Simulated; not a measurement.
A plane-wave DFT run (scalar-relativistic PAW potentials unless the input names others): input and command.

```yaml
crystal:
  lattice:
    - [3.9863066149, 0.0, 0.0]
    - [-1.9931533075, 3.4522427958, 0.0]
    - [0.0, 0.0, 5.8845060796]
  atoms:
    - { symbol: Li, position: [0.66666667, 0.33333333, 0.8807360877] }
    - { symbol: Li, position: [0.33333333, 0.66666667, 0.3807360877] }
    - { symbol: Cl, position: [0.66666667, 0.33333333, 0.4942649123] }
    - { symbol: Cl, position: [0.33333333, 0.66666667, 0.9942649123] }
basis:
  ecutwfc: 420
kpoints:
  mp_grid: { grid: [9, 9, 4] }
hamiltonian:
  xc: pbe
scf:
  occupations: { method: fermi_dirac, width: 0.3 }
  n_extra_bands: 0
  max_iter: 100
output:
  forces: true
  eigenvalues: true
  stress: true
```

```bash
dft run input.yaml --threads 1 --pin off --max-ram 1331MiB --backend cpu --events-out ev --progress --plain --runs-dir out
```

Q: What will the program do with this input?

A: The program refuses it, because of too few bands (scf.n_extra_bands: not typed → 0). Also changed, but not at fault: scf.occupations: {"method": "gaussian", "width": 0.02} → {"method": "fermi_dirac", "width": 0.3}. With the sound run's settings it is accepted.

Abridged log:
```
Error: inconsistent input (scf.n_extra_bands, scf.occupations.method): n_bands = 10 leaves no empty band above the 10 bands per channel that the deck's 20 electrons occupy, and the occupations search for the Fermi level (a smearing at a finite width, or tetrahedra): a level found among occupied bands alone can fill a metal as an insulator; raise scf.n_extra_bands until at least 11 bands are solved (omitted, it auto-derives to 16) (see scf.n_extra_bands in the input reference)
```